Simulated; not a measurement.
## Si under changes of volume

One of the cells (20.165 Å³/atom); the others are scaled copies at fixed shape and fractional positions:

```
CELL_PARAMETERS angstrom
0.00000 2.72185 2.72185
2.72185 0.00000 2.72185
2.72185 2.72185 0.00000
ATOMIC_POSITIONS crystal
Si 0.50000 0.50000 0.50000
Si 0.75000 0.75000 0.75000
```

* Program: an electronic-structure code
* Functional: RPBE
* Dispersion: D3(BJ)
* Potentials or basis: built-in PAW
* Cutoff: 420 eV (not typed: the program's choice for these potentials)
* k mesh: 8 × 8 × 8
* Occupations: fermi-dirac, width 0.05 eV
* Spin: no spin polarisation

| volume (Å³/atom) | energy over the lowest point (meV/atom) | pressure (GPa) | gap on the mesh (eV) |
| --- | --- | --- | --- |
| 18.955 | 0.00 | -1.9 | 0.57 |
| 19.358 | 7.21 | -3.8 | 0.61 |
| 19.761 | ? | ? | ? |
| 20.165 | 33.96 | -6.7 | 0.68 |
| 20.568 | 52.28 | -7.8 | 0.72 |
| 20.971 | 73.06 | -8.6 | 0.75 |
| 21.375 | 95.56 | -9.2 | 0.78 |

Question: What does the run at 19.761 Å³/atom give?

Answer: Energy over the lowest point 18.73 meV/atom; pressure -5.4 GPa; gap on the mesh 0.65 eV.

Worked out: A Birch-Murnaghan fit of order 3 (a polynomial in V^(-2/3)) to the other rows has its minimum at 18.64 Å³/atom, just outside them, with B0 = V·E''(V) = 114 GPa and B' = 7.4. It gives 18.73 meV/atom at 19.761 Å³/atom, against the run's 18.73, and -dE/dV = -5.4 GPa, against -5.4. A straight line through the other rows of the gap, of slope 1.76 eV per unit of ln V, gives 0.65 eV, against the run's 0.65.

Energies are extrapolated to zero smearing.

Caveats: the PAW data sets come from PBE, with cores solved anew for the run's functional, which leaves a small shift of forces and pressure.

A mesh can miss the band edges.

Timing: 7 timed runs behind this (RPBE+D3(BJ) single point; inputs of 2 atoms) needed 1.1 to 1.4 s of wall time each (median 1.2 s), on 2 threads of Intel Xeon at 2.7 GHz. Launch command: `dft run input.yaml --threads 2 --pin off --max-ram 5120MiB --backend cpu --events-out ev --progress --plain --runs-dir out`. The hosts were shared, and the program was a development build.
